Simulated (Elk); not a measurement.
Doping ZnPt through the nuclear charge of Pt

In a virtual crystal each site holds one averaged atom with a fractional nuclear charge, a model of a random alloy or of doping without local disorder.

The cell is held:

```
cell (Å)
  2.8640 0.0000 0.0000
  0.0000 2.8640 0.0000
  0.0000 0.0000 3.5100
atom  nuclear charge  fractional position
  1  30.00  0.5000 0.5000 0.5000
  2  78.00  0.0000 0.0000 0.0000
```

The cell is entry 1522602 of the Crystallography Open Database, unrelaxed.

Level of theory: DFT with LDA, scalar-relativistic, in Elk 11.2.3 (with local patches); a Γ-centred 11×11×9 k mesh, Fermi–Dirac smearing of 0.054 eV, R·Kmax = 7.5, lmax = 8, sphere radii Zn 2.20, Pt 2.57 bohr, no spin polarisation. all-electron APW+lo with Dirac cores.

Spin–orbit coupling is left out of the bands (the Dirac cores keep it), which matters for the heavy atoms. Elk's basis wasn't converged run by run.

Atom 2 changes charge, and the electrons follow. A fractional atom takes the basis of the next heavier element. The Zn 3s level counts as depth below the Fermi level (valence top where gapped). N(EF) comes from the interpolated density of states, gaps from the mesh and a band path.

| charges | gap (eV) | N(EF), interpolated DOS (states/eV/atom) | sphere electrons − Z, atom 2 | interstitial electrons | Zn 3s (eV) |
| --- | --- | --- | --- | --- | --- |
| 77.60 (Ir–Pt) | 0.00 | 0.42 | -1.251 | 2.656 | ? |
| 77.80 (Ir–Pt) | 0.00 | 0.28 | -1.229 | 2.638 | 124.85 |
| 78.00 (Pt) | 0.00 | 0.23 | -1.212 | 2.624 | 124.99 |
| 78.40 (Pt–Au) | 0.00 | 0.31 | -1.186 | 2.600 | 125.53 |
| host + 0.40 e on a uniform background | 0.00 | 0.25 | -1.037 | 2.766 | 126.03 |

Task: What belongs in the row "77.60 (Ir–Pt)", column "Zn 3s (eV)"?

Result: 124.64.

Task: One more run of the series gave gap (eV) = 0.00, N(EF), interpolated DOS (states/eV/atom) = 0.19, sphere electrons − Z, atom 2 = -1.200, interstitial electrons = 2.614, Zn 3s (eV) = 125.32. Which charges did it have?

Result: 78.15 (Pt–Au). Other candidates weren't computed, and some may come near.

Task: Test the rigid-band picture on the row 77.80 (Ir–Pt).

Result: It removes 0.20 electrons a cell. With a mean N(EF) of 0.51 states/eV a cell, rigid bands would move the Fermi level by -0.39 eV. The Zn 3s level deepens by -0.14 eV. The two needn't agree, since the added charge also shifts the potential at the watched atom.

Run times: 6 timed runs behind this (inputs of 2 atoms) needed 31 to 32 s of wall time each (median 31 s), on one thread of Intel Xeon 6975P-C (Granite Rapids). Launch command: `OMP_NUM_THREADS=1 elk`. The machines were shared with other jobs.
